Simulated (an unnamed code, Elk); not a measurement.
Along the shortest BeCo bond

```xyz
2
Lattice="2.5718 0.0000 0.0000 0.0000 2.5718 0.0000 0.0000 0.0000 2.5718" Properties=species:S:1:pos:R:3 pbc="T T T"
Be    0.0000    0.0000    0.0000
Co    1.2859    1.2859    1.2859
```

Atoms are numbered in the order listed.

The cell is the one relaxed in the Materials Project (mp-2773), not relaxed further here; entries there can be hypothetical.

Runs of this kind can end on a higher state of the open shell or of the magnetic order, so this needn't be the ground state of the method.

Computed with Elk 11.2.3 with local patches, DFT, PBE, all-electron APW+lo, Dirac cores, scalar-relativistic bands.

Settings: a Γ-centred 11×11×11 k mesh, Fermi–Dirac smearing of 0.0272 eV, R·Kmax = 8 on the mean sphere radius, lmax = 10, spin-polarised from start moments Co2 down, ending with a cell moment of -0.39 μB; the unnamed code's LAPW agrees with Elk's plain run of this crystal in finding no gap and within 0.2 μB a magnetic atom in the moment (where the two part, Elk's levels and gaps are left out).

The line runs from the nucleus of Be1 to its nearest neighbour, Co2 or a periodic image of it, 2.227 Å away.

Sphere radii: Be 1.65, Co 2.20 bohr.

The ELF can kink where the line crosses a sphere's surface.

Rows next to the minimum are withheld:

```json
{"x (Å)": "0.075", "density (e/Å³)": "76.6", "ELF": "1.00", "spin density (μB/Å³)": "0.026"}
{"x (Å)": "0.189", "density (e/Å³)": "15.1", "ELF": "1.00", "spin density (μB/Å³)": "0.00577"}
{"x (Å)": "0.302", "density (e/Å³)": "3.32", "ELF": "0.88", "spin density (μB/Å³)": "0.00397"}
{"x (Å)": "0.415", "density (e/Å³)": "0.901", "ELF": "0.14", "spin density (μB/Å³)": "0.00477"}
{"x (Å)": "1.095", "density (e/Å³)": "0.369", "ELF": "0.30", "spin density (μB/Å³)": "-0.00222"}
{"x (Å)": "1.208", "density (e/Å³)": "0.451", "ELF": "0.23", "spin density (μB/Å³)": "-0.00822"}
{"x (Å)": "1.321", "density (e/Å³)": "0.633", "ELF": "0.21", "spin density (μB/Å³)": "-0.0191"}
{"x (Å)": "1.434", "density (e/Å³)": "1.06", "ELF": "0.27", "spin density (μB/Å³)": "-0.0399"}
{"x (Å)": "1.548", "density (e/Å³)": "2.13", "ELF": "0.43", "spin density (μB/Å³)": "-0.0818"}
{"x (Å)": "1.661", "density (e/Å³)": "4.87", "ELF": "0.65", "spin density (μB/Å³)": "-0.169"}
{"x (Å)": "1.774", "density (e/Å³)": "11.6", "ELF": "0.79", "spin density (μB/Å³)": "-0.349"}
{"x (Å)": "1.887", "density (e/Å³)": "24.7", "ELF": "0.76", "spin density (μB/Å³)": "-0.694"}
{"x (Å)": "2.001", "density (e/Å³)": "43.2", "ELF": "0.22", "spin density (μB/Å³)": "-1.13"}
{"x (Å)": "2.114", "density (e/Å³)": "404", "ELF": "0.82", "spin density (μB/Å³)": "-0.888"}
```

(1) Where is the density lowest on the line, and how low?

Answers

(1) 0.3 e/Å³, about 0.72 Å from Be1, where the ELF is 0.20.

Wall times with 2 atoms in the input: unnamed code, 28 s, on one thread (processor not recorded). Time covers all that its run computed. The unnamed code was a development build.
